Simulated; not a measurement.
# GeI2: elastic constants

How stiff is the crystal, and how unevenly? Runs: reference run (LAPW); unstrained (LAPW); film at in-plane strain -0.02 (LAPW); film at in-plane strain -0.01 (LAPW); film at in-plane strain -0.005 (LAPW); film at in-plane strain +0.005 (LAPW); film at in-plane strain +0.01 (LAPW); film at in-plane strain +0.02 (LAPW). Companion runs by PAW are cited.

The COD entry's cell or inner coordinates are ideal or old and differ from later refinements, so a difference from it is no clean test against experiment.

Program: an electronic-structure code. Level of theory: DFT PBEsol, all-electron LAPW, scalar-relativistic unless said. These are calculated values, not measurements.

## Step 1: The starting structure

It takes space group P-3m1 (No. 164, trigonal). The conventional cell has a = 4.199 Å, b = 4.199 Å, c = 6.886 Å, α = 90.00°, β = 90.00°, γ = 120.00°. Around Ge (site symmetry -3m) lie 6 I at 2.98 Å. I (site symmetry 3m) is surrounded by 3 Ge at 2.98 Å.

As a file:

```
Ge I
1.0
     4.19920    0.00000    0.00000
    -2.09960    3.63661    0.00000
     0.00000    0.00000    6.88607
Ge I
1 2
Direct
  0.00000 0.00000 0.00000
  0.33333 0.66667 0.25107
  0.66667 0.33333 0.74893
```

Cartesian axes are those of the input's lattice vectors. The structure goes back to a database entry.

## Step 2: Reference run, fine mesh, LAPW

The input, input.yaml:

```yaml
crystal:
  lattice:
    - [4.19919866885, 0.0, 0.0]
    - [-2.09959933442, 3.63661272277, 0.0]
    - [0.0, 0.0, 6.88607418806]
  atoms:
    - { symbol: Ge, position: [0.0, 0.0, 0.0] }
    - { symbol: I, position: [0.333333333333, 0.666666666667, 0.25106704239] }
    - { symbol: I, position: [0.666666666667, 0.333333333333, 0.74893295761] }
kpoints:
  mp_grid: { grid: [6, 6, 4] }
scf:
  occupations: { method: fixed }
hamiltonian:
  xc: pbesol
  pseudopotentials: { kind: all_electron, lapw: { basis_error: 0.001 } }
output:
  forces: true
  stress: true
  eigenvalues: true
  eigenstates:
    nscf_kmesh: { grid: [10, 10, 6] }
    de_dk: true
    e_range: [-9, 11.82936995449]
checkpoint:
  write: ck
  write_wavefunctions: false
```

Launch:

```bash
dft run input.yaml --threads 1 --pin off --max-ram 3072MiB --backend cpu --events-out ev --progress --plain --runs-dir out
```

The log of the run (excerpt; [...] marks lines left out):

```text
LAPW: plane waves up to 7.185 Å⁻¹, error target 1.0e-3 eV per atom; small_component_spin mean_spin; Ge in spheres of 1.470 Å, 22 of its electrons in bands, Dirac shells []; I in spheres of 1.508 Å, 25 of its electrons in bands, Dirac shells [] (how accurate: [...]
Pseudopotentials: kind: all_electron
Pseudopotential: Ge, LAPW, valence charge 22, lapw/all_electron/scalar/gaussian/Ge, Koelling and Harmon's equation, gaussian nucleus
Pseudopotential: I, LAPW, valence charge 25, lapw/all_electron/scalar/gaussian/I, Koelling and Harmon's equation, gaussian nucleus
Functional definition: PBEsol
[...]
davidson cushion auto → on  (no smearing: the cushion is to keep the highest requested band from converging to the state above it; pin scf.eigensolver.cushion to override)
Crystal: 3 atoms, lattice volume = 105.156 Å³
Basis set: ecut = 196.71103168415277 eV, 663 PW (Γ), exchange–correlation at level 2
Bands: 44, of which v1, the nominal top of the filled ones, is band 36 counted from 1 (35 counted from 0)
Symmetry: 12 space group operations
Space group: P-3m1 (ITA 164), of the structure as read, at distance tolerance 4.7e-5 Å
k-points: 24 of 144
[...]
SCF iter   1: F=—  HF=-444198.460688 eV  |F-HF|=—  |Δ(HF+E_count)|=         —  Δρ=9.36e-3  dr2=1.61e-1  ethr=2.24e-4  ⟨swp⟩=3.0  Hψ=6857  notcnv=0
[...]
the basis was enlarged: its passes take 62.0 KiB over the memory plan, 1 of 1 planned eigensolver slots
[...]
SCF iter  12: F=-444198.420792 eV  HF=-444198.420792 eV  |F-HF|=5.82e-11  |Δ(HF+E_count)|=  5.82e-11  Δρ=6.81e-8  dr2=9.95e-12  ethr=5.30e-12 (applied; sched 1.00e-12)  ⟨swp⟩=3.1  Hψ=3395  notcnv=0
[...]
NSCF: frozen V_eff on 72 k-points
SCF converged after 12 iterations
Free energy (F): -444198.420792 eV
[...]
E sigma→0 (E₀):  -444198.420792 eV
Fermi energy:    7.397090 eV
[...]
--- Forces (eV/Å), atoms counted from 1 ---
  atom   1  Ge    -0.00000000    -0.00000000     0.00000000
  atom   2  I      0.00000000     0.00000000     0.00757579
  atom   3  I     -0.00000000     0.00000000    -0.00757579
[...]
--- Stress (GPa, compression-positive) ---
        0.007366      -0.000000       0.000000
       -0.000000       0.007366      -0.000000
        0.000000      -0.000000       0.051798
  P = ⅓ Tr σ = 0.0222 GPa (0.222 kbar)
--- Band table (eV; the first three rows and the last of 24) ---
[...]
--- Fermi surface from the table of eigenstates not read: on its mesh, or on one of the eight of every second point, the electrons fill whole bands (an insulator's do; a metal wants a denser output.eigenstates.nscf_kmesh) ---
```

Wall time 62 s (1 thread of Arm Neoverse V1, shared host); peak memory 0.38 GiB.

## Step 3: Reference run, band extrema, LAPW

The input, input.yaml:

```yaml
crystal:
  lattice:
    - [4.19919866885, 0.0, 0.0]
    - [-2.09959933442, 3.63661272277, 0.0]
    - [0.0, 0.0, 6.88607418806]
  atoms:
    - { symbol: Ge, position: [0.0, 0.0, 0.0] }
    - { symbol: I, position: [0.333333333333, 0.666666666667, 0.25106704239] }
    - { symbol: I, position: [0.666666666667, 0.333333333333, 0.74893295761] }
kpoints:
  mp_grid: { grid: [6, 6, 4] }
scf:
  occupations: { method: fixed }
hamiltonian:
  xc: pbesol
  pseudopotentials: { kind: all_electron, lapw: { basis_error: 0.001 } }
output:
  eigenstates:
    kpoints:
      - [0.0, 0.0, -0.5]
      - [0.003341616, -0.001670808, -0.5]
      - [0.006683232, -0.003341616, -0.5]
      - [0.013366465, -0.006683232, -0.5]
      - [0.0, 0.002893924, -0.5]
      - [0.0, 0.005787849, -0.5]
      - [0.0, 0.011575698, -0.5]
      - [0.0, 0.0, -0.494520236]
      - [0.0, 0.0, -0.489040473]
      - [0.0, 0.0, -0.478080945]
      - [0.002362879, 0.000864874, -0.5]
      - [0.004725759, 0.001729748, -0.5]
      - [0.009451518, 0.003459496, -0.5]
      - [0.002362879, -0.00118144, -0.496125222]
      - [0.004725759, -0.002362879, -0.492250444]
      - [0.009451518, -0.004725759, -0.484500888]
      - [0.0, 0.002046314, -0.496125222]
      - [0.0, 0.004092627, -0.492250444]
      - [0.0, 0.008185254, -0.484500888]
      - [0.001929283, 0.000706167, -0.496836257]
      - [0.003858566, 0.001412333, -0.493672514]
      - [0.007717132, 0.002824666, -0.487345028]
      - [0.0, -0.5, 0.0]
      - [0.003341616, -0.501670808, 0.0]
      - [0.006683232, -0.503341616, 0.0]
      - [0.013366465, -0.506683232, 0.0]
      - [0.0, -0.497106076, 0.0]
      - [0.0, -0.494212151, 0.0]
      - [0.0, -0.488424302, 0.0]
      - [0.0, -0.5, 0.005479764]
      - [0.0, -0.5, 0.010959527]
      - [0.0, -0.5, 0.021919055]
      - [0.002362879, -0.499135126, 0.0]
      - [0.004725759, -0.498270252, 0.0]
      - [0.009451518, -0.496540504, 0.0]
      - [0.002362879, -0.50118144, 0.003874778]
      - [0.004725759, -0.502362879, 0.007749556]
      - [0.009451518, -0.504725759, 0.015499112]
      - [0.0, -0.497953686, 0.003874778]
      - [0.0, -0.495907373, 0.007749556]
      - [0.0, -0.491814746, 0.015499112]
      - [0.001929283, -0.499293833, 0.003163743]
      - [0.003858566, -0.498587667, 0.006327486]
      - [0.007717132, -0.497175334, 0.012654972]
      - [0.0, 0.1, -0.5]
      - [0.003341616, 0.098329192, -0.5]
      - [0.006683232, 0.096658384, -0.5]
      - [0.013366465, 0.093316768, -0.5]
      - [-0.003341616, 0.101670808, -0.5]
      - [-0.006683232, 0.103341616, -0.5]
      - [-0.013366465, 0.106683232, -0.5]
      - [0.0, 0.102893924, -0.5]
      - [0.0, 0.105787849, -0.5]
      - [0.0, 0.111575698, -0.5]
      - [0.0, 0.097106076, -0.5]
      - [0.0, 0.094212151, -0.5]
      - [0.0, 0.088424302, -0.5]
      - [0.0, 0.1, -0.494520236]
      - [0.0, 0.1, -0.489040473]
      - [0.0, 0.1, -0.478080945]
      - [0.0, 0.1, -0.505479764]
      - [0.0, 0.1, -0.510959527]
      - [0.0, 0.1, -0.521919055]
      - [0.002362879, 0.100864874, -0.5]
      - [0.004725759, 0.101729748, -0.5]
      - [0.009451518, 0.103459496, -0.5]
      - [-0.002362879, 0.099135126, -0.5]
      - [-0.004725759, 0.098270252, -0.5]
      - [-0.009451518, 0.096540504, -0.5]
      - [0.002362879, 0.09881856, -0.496125222]
      - [0.004725759, 0.097637121, -0.492250444]
      - [0.009451518, 0.095274241, -0.484500888]
      - [-0.002362879, 0.10118144, -0.503874778]
      - [-0.004725759, 0.102362879, -0.507749556]
      - [-0.009451518, 0.104725759, -0.515499112]
      - [0.0, 0.102046314, -0.496125222]
      - [0.0, 0.104092627, -0.492250444]
      - [0.0, 0.108185254, -0.484500888]
      - [0.0, 0.097953686, -0.503874778]
      - [0.0, 0.095907373, -0.507749556]
      - [0.0, 0.091814746, -0.515499112]
      - [0.001929283, 0.100706167, -0.496836257]
      - [0.003858566, 0.101412333, -0.493672514]
      - [0.007717132, 0.102824666, -0.487345028]
      - [-0.001929283, 0.099293833, -0.503163743]
      - [-0.003858566, 0.098587667, -0.506327486]
      - [-0.007717132, 0.097175334, -0.512654972]
    de_dk: true
    e_range: [-3, 4.844044851243]
checkpoint:
  read: ck
  post_process_only: true
```

Launch:

```bash
dft run input.yaml --threads 1 --pin off --max-ram 3072MiB --backend cpu --events-out ev --progress --plain --runs-dir out
```

The log of the run (excerpt; [...] marks lines left out):

```text
LAPW: plane waves up to 7.185 Å⁻¹, error target 1.0e-3 eV per atom; small_component_spin mean_spin; Ge in spheres of 1.470 Å, 22 of its electrons in bands, Dirac shells []; I in spheres of 1.508 Å, 25 of its electrons in bands, Dirac shells [] (how accurate: [...]
[... 4 set-up lines as earlier in the session ...]
[...]
Crystal: 3 atoms, lattice volume = 105.156 Å³
Basis set: ecut = 196.71103168415277 eV, 663 PW (Γ), exchange–correlation at level 2
Bands: 44, of which v1, the nominal top of the filled ones, is band 36 counted from 1 (35 counted from 0)
[... 2 set-up lines as earlier in the session ...]
k-points: 24 of 144
[...]
Stability of the state it starts from, as read at its close in the unpolarized treatment: not read negative (Ritz values of 1 − χ₀K, real part plus size of imaginary part, from 0.91 to 0.96, by its mixing steps under the symmetry group of the SCF that read it)
[...]
NSCF: frozen V_eff on 24 k-points
the basis was enlarged: its passes take 62.0 KiB over the memory plan, 1 of 1 planned eigensolver slots
SCF 1: post-processed at a frozen density
NSCF: frozen V_eff on 87 k-points
post-processed at a frozen density (a non-self-consistent diagonalisation pass)
Frozen density: held to its close (this run's Kohn–Sham map moves it by 0.966 times the closing residual that it is held to, a close tighter than 2.5e-8 e/Å³ being held as that figure; up to 4 times is held)
Free energy (F): -444198.420792 eV
[...]
E sigma→0 (E₀):  -444198.420792 eV
Fermi energy:    7.397090 eV
[...]
--- Band table (eV; the first three rows and the last of 24) ---
[...]
```

It took 51 s on 1 thread of Arm Neoverse V1, shared host; peak memory 0.37 GiB.

## Step 4: Unstrained, LAPW

The input, input.yaml:

```yaml
crystal:
  lattice:
    - [4.19919866885, 0.0, 0.0]
    - [-2.09959933442, 3.63661272277, 0.0]
    - [0.0, 0.0, 6.88607418806]
  atoms:
    - { symbol: Ge, position: [0.0, 0.0, 0.0] }
    - { symbol: I, position: [0.333333333333, 0.666666666667, 0.25106704239] }
    - { symbol: I, position: [0.666666666667, 0.333333333333, 0.74893295761] }
kpoints:
  mp_grid: { grid: [6, 6, 4] }
scf:
  occupations: { method: fixed }
  convergence: { dr2_threshold: 1.0e-10 }
hamiltonian:
  xc: pbesol
  pseudopotentials: { kind: all_electron, lapw: { basis_error: 0.0005 } }
output:
  forces: true
  stress: true
  eigenstates:
    kpoints:
      - [0.0, 0.0, 0.0]
      - [0.0, 0.0, 0.5]
      - [0.5, -0.5, 0.0]
      - [0.0, 0.5, 0.0]
      - [0.5, 0.0, 0.0]
      - [-0.1, 0.1, 0.5]
      - [0.0, -0.1, 0.5]
      - [-0.1, 0.0, -0.5]
      - [-0.5, 0.0, -0.5]
      - [-0.5, 0.5, 0.5]
      - [0.0, -0.5, 0.5]
  eigenvalues: true
```

Launch:

```bash
dft run input.yaml --threads 1 --pin off --max-ram 3072MiB --backend cpu --events-out ev --progress --plain --runs-dir out
```

The log of the run (excerpt; [...] marks lines left out):

```text
LAPW: plane waves up to 7.500 Å⁻¹, error target 5.0e-4 eV per atom; small_component_spin mean_spin; Ge in spheres of 1.470 Å, 22 of its electrons in bands, Dirac shells []; I in spheres of 1.508 Å, 25 of its electrons in bands, Dirac shells [] (how accurate: [...]
[... 4 set-up lines as earlier in the session ...]
[...]
davidson cushion auto → on  (no smearing: the cushion is to keep the highest requested band from converging to the state above it; pin scf.eigensolver.cushion to override)
Crystal: 3 atoms, lattice volume = 105.156 Å³
[...]
the basis was enlarged: its passes take 66.7 KiB over the memory plan, 1 of 1 planned eigensolver slots
[...]
SCF iter  12: F=-444198.421245 eV  HF=-444198.421245 eV  |F-HF|=0.00e0  |Δ(HF+E_count)|=  2.33e-10  Δρ=6.96e-8  dr2=1.02e-11  ethr=5.30e-12 (applied; sched 1.00e-12)  ⟨swp⟩=3.1  Hψ=3394  notcnv=0
[...]
NSCF: frozen V_eff on 11 k-points
SCF converged after 12 iterations
Free energy (F): -444198.421245 eV
[...]
E sigma→0 (E₀):  -444198.421245 eV
Fermi energy:    7.397090 eV
[...]
--- Forces (eV/Å), atoms counted from 1 ---
  atom   1  Ge     0.00000000    -0.00000000     0.00000000
  atom   2  I      0.00000000     0.00000000     0.00768637
  atom   3  I     -0.00000000    -0.00000000    -0.00768637
[...]
--- Stress (GPa, compression-positive) ---
        0.005810      -0.000000       0.000000
       -0.000000       0.005810      -0.000000
        0.000000      -0.000000       0.050318
  P = ⅓ Tr σ = 0.0206 GPa (0.206 kbar)
--- Band table (eV; the first three rows and the last of 24) ---
[...]
```

Wall time 35 s (1 thread of Arm Neoverse V1, shared host); peak memory 0.37 GiB.

## Step 5: Film at in-plane strain -0.02, LAPW

input.yaml: that of step 4 with these lines changed.

```diff
@@ -2,9 +2,9 @@
   lattice:
-    - [4.19919866885, 0.0, 0.0]
-    - [-2.09959933442, 3.63661272277, 0.0]
-    - [0.0, 0.0, 6.88607418806]
+    - [4.11521469547, 0.0, 0.0]
+    - [-2.05760734773, 3.56388046831, 0.0]
+    - [0.0, 0.0, 6.97781934191]
   atoms:
     - { symbol: Ge, position: [0.0, 0.0, 0.0] }
-    - { symbol: I, position: [0.333333333333, 0.666666666667, 0.25106704239] }
-    - { symbol: I, position: [0.666666666667, 0.333333333333, 0.74893295761] }
+    - { symbol: I, position: [0.333333333333, 0.666666666667, 0.253509380471] }
+    - { symbol: I, position: [0.666666666667, 0.333333333333, 0.746490619529] }
 kpoints:
```

Launch:

```bash
dft run input.yaml --threads 1 --pin off --max-ram 3072MiB --backend cpu --events-out ev --progress --plain --runs-dir out
```

The log of the run (excerpt; [...] marks lines left out):

```text
LAPW: plane waves up to 7.554 Å⁻¹, error target 5.0e-4 eV per atom; small_component_spin mean_spin; Ge in spheres of 1.462 Å, 22 of its electrons in bands, Dirac shells []; I in spheres of 1.501 Å, 25 of its electrons in bands, Dirac shells [] (how accurate: [...]
[... 4 set-up lines as earlier in the session ...]
[...]
davidson cushion auto → on  (no smearing: the cushion is to keep the highest requested band from converging to the state above it; pin scf.eigensolver.cushion to override)
Crystal: 3 atoms, lattice volume = 102.338 Å³
[...]
the basis was enlarged: its passes take 66.7 KiB over the memory plan, 1 of 1 planned eigensolver slots
[...]
SCF iter  12: F=-444198.408881 eV  HF=-444198.408881 eV  |F-HF|=2.91e-10  |Δ(HF+E_count)|=  2.91e-10  Δρ=5.15e-8  dr2=5.59e-12  ethr=5.29e-12 (applied; sched 1.00e-12)  ⟨swp⟩=3.0  Hψ=3375  notcnv=0
[...]
NSCF: frozen V_eff on 11 k-points
SCF converged after 12 iterations
Free energy (F): -444198.408881 eV
[...]
E sigma→0 (E₀):  -444198.408881 eV
Fermi energy:    7.906039 eV
[...]
--- Forces (eV/Å), atoms counted from 1 ---
  atom   1  Ge    -0.00000000     0.00000000     0.00000000
  atom   2  I      0.00000000     0.00000000     0.00150938
  atom   3  I     -0.00000000    -0.00000000    -0.00150938
[...]
--- Stress (GPa, compression-positive) ---
        1.014060      -0.000000       0.000000
       -0.000000       1.014060       0.000000
        0.000000       0.000000       0.041710
  P = ⅓ Tr σ = 0.6899 GPa (6.899 kbar)
--- Band table (eV; the first three rows and the last of 24) ---
[...]
```

Run time: 35 s. Hardware: 1 thread of Arm Neoverse V1, shared host; peak memory 0.37 GiB.

## Step 6: Film at in-plane strain -0.01, LAPW

input.yaml: that of step 5 with these lines changed.

```diff
@@ -2,9 +2,9 @@
   lattice:
-    - [4.11521469547, 0.0, 0.0]
-    - [-2.05760734773, 3.56388046831, 0.0]
-    - [0.0, 0.0, 6.97781934191]
+    - [4.15720668216, 0.0, 0.0]
+    - [-2.07860334108, 3.60024659554, 0.0]
+    - [0.0, 0.0, 6.93705059691]
   atoms:
     - { symbol: Ge, position: [0.0, 0.0, 0.0] }
-    - { symbol: I, position: [0.333333333333, 0.666666666667, 0.253509380471] }
-    - { symbol: I, position: [0.666666666667, 0.333333333333, 0.746490619529] }
+    - { symbol: I, position: [0.333333333333, 0.666666666667, 0.252208254124] }
+    - { symbol: I, position: [0.666666666667, 0.333333333333, 0.747791745876] }
 kpoints:
```

Launch:

```bash
dft run input.yaml --threads 1 --pin off --max-ram 3072MiB --backend cpu --events-out ev --progress --plain --runs-dir out
```

The log of the run (excerpt; [...] marks lines left out):

```text
LAPW: plane waves up to 7.526 Å⁻¹, error target 5.0e-4 eV per atom; small_component_spin mean_spin; Ge in spheres of 1.466 Å, 22 of its electrons in bands, Dirac shells []; I in spheres of 1.504 Å, 25 of its electrons in bands, Dirac shells [] (how accurate: [...]
[... 4 set-up lines as earlier in the session ...]
[...]
davidson cushion auto → on  (no smearing: the cushion is to keep the highest requested band from converging to the state above it; pin scf.eigensolver.cushion to override)
Crystal: 3 atoms, lattice volume = 103.827 Å³
[...]
the basis was enlarged: its passes take 66.7 KiB over the memory plan, 1 of 1 planned eigensolver slots
[...]
SCF iter  12: F=-444198.418398 eV  HF=-444198.418398 eV  |F-HF|=1.75e-10  |Δ(HF+E_count)|=    0.00e0  Δρ=6.19e-8  dr2=7.88e-12  ethr=5.30e-12 (applied; sched 1.00e-12)  ⟨swp⟩=3.1  Hψ=3386  notcnv=0
[...]
NSCF: frozen V_eff on 11 k-points
SCF converged after 12 iterations
Free energy (F): -444198.418398 eV
[...]
E sigma→0 (E₀):  -444198.418398 eV
Fermi energy:    7.637919 eV
[...]
--- Forces (eV/Å), atoms counted from 1 ---
  atom   1  Ge     0.00000000     0.00000000     0.00000000
  atom   2  I     -0.00000000    -0.00000000     0.00232031
  atom   3  I      0.00000000     0.00000000    -0.00232031
[...]
--- Stress (GPa, compression-positive) ---
        0.478367       0.000000       0.000000
       -0.000000       0.478367      -0.000000
        0.000000      -0.000000       0.025377
  P = ⅓ Tr σ = 0.3274 GPa (3.274 kbar)
--- Band table (eV; the first three rows and the last of 24) ---
[...]
```

Run time: 32 s. Hardware: 1 thread of Arm Neoverse V1, shared host; peak memory 0.37 GiB.

## Step 7: Film at in-plane strain -0.005, LAPW

input.yaml: that of step 6 with these lines changed.

```diff
@@ -2,9 +2,9 @@
   lattice:
-    - [4.15720668216, 0.0, 0.0]
-    - [-2.07860334108, 3.60024659554, 0.0]
-    - [0.0, 0.0, 6.93705059691]
+    - [4.17820267551, 0.0, 0.0]
+    - [-2.08910133775, 3.61842965915, 0.0]
+    - [0.0, 0.0, 6.91372493581]
   atoms:
     - { symbol: Ge, position: [0.0, 0.0, 0.0] }
-    - { symbol: I, position: [0.333333333333, 0.666666666667, 0.252208254124] }
-    - { symbol: I, position: [0.666666666667, 0.333333333333, 0.747791745876] }
+    - { symbol: I, position: [0.333333333333, 0.666666666667, 0.251660231552] }
+    - { symbol: I, position: [0.666666666667, 0.333333333333, 0.748339768448] }
 kpoints:
```

Launch:

```bash
dft run input.yaml --threads 1 --pin off --max-ram 3072MiB --backend cpu --events-out ev --progress --plain --runs-dir out
```

The log of the run (excerpt; [...] marks lines left out):

```text
LAPW: plane waves up to 7.512 Å⁻¹, error target 5.0e-4 eV per atom; small_component_spin mean_spin; Ge in spheres of 1.468 Å, 22 of its electrons in bands, Dirac shells []; I in spheres of 1.506 Å, 25 of its electrons in bands, Dirac shells [] (how accurate: [...]
[... 4 set-up lines as earlier in the session ...]
[...]
davidson cushion auto → on  (no smearing: the cushion is to keep the highest requested band from converging to the state above it; pin scf.eigensolver.cushion to override)
Crystal: 3 atoms, lattice volume = 104.525 Å³
[...]
the basis was enlarged: its passes take 66.7 KiB over the memory plan, 1 of 1 planned eigensolver slots
[...]
SCF iter  12: F=-444198.420623 eV  HF=-444198.420623 eV  |F-HF|=4.07e-10  |Δ(HF+E_count)|=  5.82e-10  Δρ=6.62e-8  dr2=9.12e-12  ethr=5.30e-12 (applied; sched 1.00e-12)  ⟨swp⟩=3.1  Hψ=3389  notcnv=0
[...]
NSCF: frozen V_eff on 11 k-points
SCF converged after 12 iterations
Free energy (F): -444198.420623 eV
[...]
E sigma→0 (E₀):  -444198.420623 eV
Fermi energy:    7.512277 eV
[...]
--- Forces (eV/Å), atoms counted from 1 ---
  atom   1  Ge     0.00000000     0.00000000     0.00000000
  atom   2  I      0.00000000     0.00000000     0.00216485
  atom   3  I      0.00000000    -0.00000000    -0.00216485
[...]
--- Stress (GPa, compression-positive) ---
        0.227806       0.000000       0.000000
        0.000000       0.227806      -0.000000
        0.000000      -0.000000       0.020789
  P = ⅓ Tr σ = 0.1588 GPa (1.588 kbar)
--- Band table (eV; the first three rows and the last of 24) ---
[...]
```

Run time: 32 s. Hardware: 1 thread of Arm Neoverse V1, shared host; peak memory 0.37 GiB.

[end of part 1 of 2]
